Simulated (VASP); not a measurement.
Set up this calculation in VASP 6.6.1, as an ASE script.

| Quantity | Value |
| --- | --- |
| Task | single point |
| Functional | PBEsol |
| Potentials or basis | VASP PAW PBE potentials, release 64 (Sr_sv, Mg) |
| Cutoff | 500 eV |
| k mesh | 8 × 8 × 2 |
| Occupations | gaussian, width 0.02 eV |
| Spin | no spin polarisation |
| Further INCAR settings | ALGO = Normal; EDIFF = 1.00e-06; NBANDS = 23 |

The structure of SrMg2 lies in SrMg2.cif:

```cif
data_SrMg2
_cell_length_a 4.00159172
_cell_length_b 4.00159172
_cell_length_c 15.09502300
_cell_angle_alpha 90.00000000
_cell_angle_beta 90.00000000
_cell_angle_gamma 120.00000000
_space_group_name_H-M_alt 'P1'
_space_group_name_Hall 'P 1'
_space_group_IT_number 1
loop_
_space_group_symop_operation_xyz
'x,y,z'
loop_
_atom_site_label
_atom_site_type_symbol
_atom_site_symmetry_multiplicity
_atom_site_Wyckoff_symbol
_atom_site_fract_x
_atom_site_fract_y
_atom_site_fract_z
_atom_site_occupancy
Sr1 Sr 1 a 0.6666666667 0.3333333333 0.3842500000 1
Sr2 Sr 1 a 0.3333333333 0.6666666667 0.6157500000 1
Mg1 Mg 1 a 0.6666666667 0.3333333333 0.0655730000 1
Mg2 Mg 1 a 0.3333333333 0.6666666667 0.2025400000 1
Mg3 Mg 1 a 0.6666666667 0.3333333333 0.7974600000 1
Mg4 Mg 1 a 0.3333333333 0.6666666667 0.9344270000 1
```

The cell comes from a database or a generator and needn't be the stable form of this composition.

The input as run:

run.py

```python
from ase.calculators.vasp import Vasp
from ase.dft.bandgap import bandgap
from ase.io import read

atoms = read('SrMg2.cif')
calc = Vasp(
    directory='calc',
    xc='pbesol',
    pp='PBE',
    setups='minimal',
    prec='Accurate',
    encut=500,
    ediff=1e-06,
    ismear=0,
    sigma=0.02,
    lreal=False,
    lasph=True,
    nelm=60,
    algo='Normal',
    isif=2,
    lwave=False,
    lcharg=False,
    kpts=[8, 8, 2],
    gamma=True,
    nbands=23,
)
atoms.calc = calc

print('energy (eV):', atoms.get_potential_energy())
print('free energy (eV):', atoms.get_potential_energy(force_consistent=True))
print('forces (eV/A):')
print(atoms.get_forces())
print('stress (eV/A^3, Voigt):', atoms.get_stress())
print('Fermi level (eV):', calc.get_fermi_level())
gap, top, bottom = bandgap(calc)
print('band gap (eV):', gap, 'from (spin, k, band)', top, 'to', bottom)
```

Potentials or basis: VASP PAW PBE potentials, release 64 (Sr_sv, Mg).

Command:

```bash
$ python run.py
```

Results of the run:

- Pressure: -0.6 GPa
- Largest force: 0.120 eV/Å
- Band gap on the k mesh: none (metal or under the smearing width)

Caveat: the PAW data sets were made with another functional, which shifts forces and pressure a little.

Run time: 120 s on 1 thread of AMD EPYC 7R43 64-Core Processor (Zen 3), on a shared host, peak memory 0.29 GiB.
